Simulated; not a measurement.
**Relaxing Ni3Ge**

All numbers below come from DFT PBE, scalar-relativistic, plane waves, PAW. (420 eV cutoff, 14×14×14 k-mesh, Gaussian smearing of 0.10 eV, no spin polarisation)

What was changed: biaxial strain in the a-b plane, c and atoms relaxed: +1.5 %.

Command:

```bash
dft run input.yaml --threads 1 --pin off --max-ram 2560MiB --backend cpu --events-out ev --progress --plain --runs-dir out
```

Input:

```yaml
crystal:
  lattice:
    - [3.6315859761, 0.0, 0.0]
    - [0.0, 3.6315859761, 0.0]
    - [0.0, 0.0, 3.5457159629]
  atoms:
    - { symbol: Ni, position: [0.5, 0.0, 0.5] }
    - { symbol: Ni, position: [0.0, 0.5, 0.5] }
    - { symbol: Ni, position: [0.5, 0.5, 0.0] }
    - { symbol: Ge, position: [0.0, 0.0, 0.0] }
basis:
  ecutwfc: 420
kpoints:
  mp_grid: { grid: [14, 14, 14] }
hamiltonian:
  xc: pbe
scf:
  occupations: { method: gaussian, width: 0.1 }
output:
  forces: true
  stress: true
  eigenvalues: true
relax:
  adjacent_minimum: "off"
  f_tol: 0.008
  max_steps: 40
  cell: { stress_tol: 0.015, fix: [a, b, gamma] }
```

F is the free energy. Steps run on the plane waves of an earlier cell, but the last one, and at times one on the way, on a freshly chosen basis, so a repeated geometry can differ a little in energy. The held parts of the cell keep their stress, so P needn't end at zero.

Steps:

```tsv
step	F − F(1) (eV)	largest force component (eV/Å)	V (Å³/atom)	P (GPa)
1	0.0000	0.000	11.691	-3.71
2	-0.0015	0.000	11.648	-3.06
3	-0.0021	0.000	11.606	-2.42
4	-0.0021	0.000	11.607	-2.43
5	-0.0019	0.000	11.607	-2.42
```

Relaxed structure:

```
CELL_PARAMETERS angstrom
3.63159 0.00000 0.00000
0.00000 3.63159 0.00000
0.00000 0.00000 3.52029
ATOMIC_POSITIONS crystal
Ni 0.50000 0.00000 0.50000
Ni 0.00000 0.50000 0.50000
Ni 0.50000 0.50000 0.00000
Ge 0.00000 0.00000 0.00000
```

It takes space group P4/mmm (No. 123, tetragonal). Conventional cell: a = 3.632 Å, b = 3.632 Å, c = 3.520 Å, α = 90.00°, β = 90.00°, γ = 90.00°. Ni (site symmetry mmm) is surrounded by 8 Ni at 2.53 to 2.57 Å and 4 Ge at 2.53 Å. Ni (site symmetry 4/mmm) is surrounded by 8 Ni at 2.53 Å and 4 Ge at 2.57 Å. Ge (site symmetry 4/mmm) is surrounded by 12 Ni at 2.53 to 2.57 Å.

The run converged. It took 2.4 min on 1 thread of AMD EPYC 7R43 64-Core Processor (Zen 3), on a shared host, peak memory 0.69 GiB.